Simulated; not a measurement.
The following input was run with an electronic-structure code.

```yaml
crystal:
  lattice:
    - [1.4461301011, 0.8349236031, 4.86279412]
    - [-1.4461301011, 0.8349236031, 4.86279412]
    - [0.0, -1.6698472063, 4.86279412]
  atoms:
    - { symbol: Li, position: [0.0, 0.0, 0.0] }
    - { symbol: Ga, position: [0.5, 0.5, 0.5] }
    - { symbol: O, position: [0.2270358196, 0.2270358196, 0.2270358196] }
    - { symbol: O, position: [0.7729641804, 0.7729641804, 0.7729641804] }
basis:
  ecutwfc: 420
kpoints:
  mp_grid: { grid: [9, 9, 9] }
hamiltonian:
  xc: pbe
scf:
  occupations: { method: gaussian, width: 0.02 }
output:
  forces: true
  stress: true
  eigenvalues: true
  populations: true
```

It can be run as
```bash
dft run input.yaml --threads 1 --pin off --backend cpu --events-out ev --progress --plain --runs-dir out  # memory cap (--max-ram) not shown
```

The calculation used an electronic-structure code, DFT PBE, scalar-relativistic, plane waves, PAW.

From the run's log, abridged:

```
Pseudopotentials: kind: paw
Pseudopotential: Li, paw, valence charge 3, recommended cutoff 420 eV (normal)
Pseudopotential: Ga, paw, valence charge 13, recommended cutoff 420 eV (normal)
Pseudopotential: O, paw, valence charge 6, recommended cutoff 420 eV (normal)
Functional definition: PBE
Crystal: 4 atoms, lattice volume = 35.228 Å³
Basis set: ecut = 420 eV, 677 PW (Γ), FFT grids on a1−a3, a2−a3, a3, exchange–correlation on 40×40×72 points (8 copies of the dense FFT grid, shifted against one another)
Bands: 18, of which v1, the nominal top of the filled ones, is band 14 counted from 1 (13 counted from 0)
Symmetry: 12 space group operations
Space group: R-3m (ITA 166), of the structure as read, at distance tolerance 3.3e-5 Å
k-points: 85 of 729
Initial density: superposition of atomic densities (neutral atoms: chi_scale 0, normalization atom), corrected by the library's trained network
Initial wavefunctions: pseudopotential atomic-orbital guess
Functional: x = pbe(κ = 0.804, μ = 0.21951497), c = pbe(β = 0.06672455)
SCF iter   1: F=—  HF=-5124.284828 eV  |F-HF|=—  |Δ(HF+E_count)|=         —  Δρ=1.70e-3  dr2=1.86e-3  ethr=1.77e-3  ⟨swp⟩=6.1  Hψ=6852  notcnv=0
SCF iter   2: F=—  HF=-5124.284912 eV  |F-HF|=—  |Δ(HF+E_count)|=   8.41e-5  Δρ=7.18e-4  dr2=7.18e-5  ethr=6.63e-6  ⟨swp⟩=2.0  Hψ=3135  notcnv=0
SCF iter   3: F=—  HF=-5124.285063 eV  |F-HF|=—  |Δ(HF+E_count)|=   1.51e-4  Δρ=3.37e-4  dr2=1.44e-5  ethr=2.57e-7  ⟨swp⟩=2.5  Hψ=2631  notcnv=0
SCF iter   4: F=—  HF=-5124.285106 eV  |F-HF|=—  |Δ(HF+E_count)|=   4.32e-5  Δρ=7.51e-5  dr2=9.29e-7  ethr=5.13e-8  ⟨swp⟩=2.0  Hψ=2582  notcnv=0
SCF iter   5: F=-5124.285107 eV  HF=-5124.285107 eV  |F-HF|=4.76e-8  |Δ(HF+E_count)|=   7.71e-7  Δρ=1.36e-5  dr2=3.32e-8  ethr=3.32e-9  ⟨swp⟩=2.0  Hψ=2552  notcnv=0
SCF iter   6: F=-5124.285107 eV  HF=-5124.285107 eV  |F-HF|=2.27e-9  |Δ(HF+E_count)|=   5.90e-8  Δρ=2.71e-6  dr2=1.67e-9  ethr=1.19e-10  ⟨swp⟩=2.3  Hψ=5335  notcnv=0
SCF 1 converged in 6 iterations: F = -5124.285107 eV  dr2 = 1.67e-9
SCF converged after 6 iterations
Free energy (F): -5124.285107 eV
Harris-Foulkes:  -5124.285107 eV  (|F-HF|=2.27e-9)
Internal energy: -5124.285107 eV  (E = F + TS)
E sigma→0 (E₀):  -5124.285107 eV
Fermi energy:    10.107039 eV
--- Per-component energies (eV) ---
  E_band       = -86.655986
  E_kinetic    = 499.752369
  E_local      = -3074.192159  (includes V_loc(G=0)·N_el)
  E_nonlocal   = 498.582808
  E_hartree    = 1383.207042
  E_xc         = -229.624413
  E_vxc        = -263.731560  (∫ρ·V_xc dr)
  E_paw        = -2337.350771  (= ΣΔE_a)
  E_vpaw       = -513.485195  (= ΣTr[D̂ρ^β])
  E_aug_tail   = 0.005022  (compensation charges beyond the density's cutoff)
  E_ewald      = -1864.665004
  E_smearing   =  0.000000  (= −TS)
--- Forces (eV/Å), atoms counted from 1 ---
  atom   1  Li     0.00000000     0.00000000     0.00000000
  atom   2  Ga     0.00000000     0.00000000     0.00000000
  atom   3  O      0.00000000     0.00000000     5.09053673
  atom   4  O      0.00000000     0.00000000    -5.09053673
--- Stress (GPa, compression-positive) ---
       34.653440       0.000000       0.000000
        0.000000      34.653440       0.000000
        0.000000       0.000000      29.418757
  P = ⅓ Tr σ = 32.9085 GPa (329.085 kbar)
--- Band table (eV; the first three rows and the last of 85) ---
  k-point 0: bands = ["-36.1010", "-11.6571", "-8.6710", "-4.5058", "-4.5058", "-4.2518", "-3.9650", "-3.9650", "3.6401", "7.0328", "7.0328", "7.1545", "7.4174", "7.4174", "12.3193", "15.2877", "18.8780", "21.7362"]
  k-point 1: bands = ["-36.0982", "-11.4862", "-8.7367", "-4.4631", "-4.3717", "-4.2220", "-3.9695", "-3.9614", "3.6619", "5.9403", "6.5868", "6.7781", "7.6141", "7.6539", "12.9992", "15.7796", "18.7536", "21.2158"]
  k-point 2: bands = ["-36.0912", "-11.0108", "-8.9018", "-4.3700", "-4.2266", "-4.1220", "-3.9600", "-3.7723", "3.4820", "4.3862", "5.8644", "6.0081", "7.6296", "7.7288", "14.2881", "16.6459", "18.3021", "20.6062"]
  k-point 84: bands = ["-36.0982", "-11.4511", "-8.8212", "-4.4624", "-4.3797", "-4.1946", "-3.9696", "-3.9630", "4.2916", "5.6844", "6.3978", "6.5435", "7.3921", "7.6541", "14.3915", "15.2284", "18.1792", "20.9900"]
--- Löwdin populations: 4 sites ---
  site symbol q [e]
     0     Li      2.2106
     1     Ga     12.0679
     2      O      6.7932
     3      O      6.7932
  spilling = 0.004821 (of n_electrons = 28.000000)
```

Self-consistency was reached.

Timing: the PBE single point behind this (4 atoms in its input) took 3 s of wall time on one thread (processor not recorded). The program was a development build.
